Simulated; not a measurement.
Relax this structure to zero stress and force, keeping its symmetry:

```cif
data_structure
_symmetry_space_group_name_H-M 'Pm-3m'
_symmetry_Int_Tables_number 221
_cell_length_a 3.0080
_cell_length_b 3.0080
_cell_length_c 3.0080
_cell_angle_alpha 90.000
_cell_angle_beta 90.000
_cell_angle_gamma 90.000
_cell_volume 27.22
loop_
_atom_site_label
_atom_site_type_symbol
_atom_site_symmetry_multiplicity
_atom_site_Wyckoff_symbol
_atom_site_fract_x
_atom_site_fract_y
_atom_site_fract_z
_atom_site_occupancy
V1 V 1 b 0.50000 0.50000 0.50000 1
Ru1 Ru 1 a 0.00000 0.00000 0.00000 1
```

Theory: DFT PBE+D3(BJ), scalar-relativistic, plane waves, PAW.

Plane waves to 420 eV, a k mesh through Γ of 14×14×14 on the computed 2-atom cell and Gaussian smearing (0.10 eV); collinear spin from starting moments 0.64 0 μB.

**Question.** What does it relax to?

**Answer.** The volume decreases by 0.44 Å³/atom to 13.17 Å³/atom, and the energy falls by 11.1 meV/atom. The cell ends with a moment of 0.46 μB (only this magnetic start was tried). Final structure:
```cif
data_structure
_symmetry_space_group_name_H-M 'Pm-3m'
_symmetry_Int_Tables_number 221
_cell_length_a 2.9752
_cell_length_b 2.9752
_cell_length_c 2.9752
_cell_angle_alpha 90.000
_cell_angle_beta 90.000
_cell_angle_gamma 90.000
_cell_volume 26.33
loop_
_atom_site_label
_atom_site_type_symbol
_atom_site_symmetry_multiplicity
_atom_site_Wyckoff_symbol
_atom_site_fract_x
_atom_site_fract_y
_atom_site_fract_z
_atom_site_occupancy
V1 V 1 b 0.50000 0.50000 0.50000 1
Ru1 Ru 1 a 0.00000 0.00000 0.00000 1
```

The PBE+D3(BJ) cell relaxation behind this (2 atoms in its input) took 49 s of wall time on one thread (processor not recorded). The program was a development build.
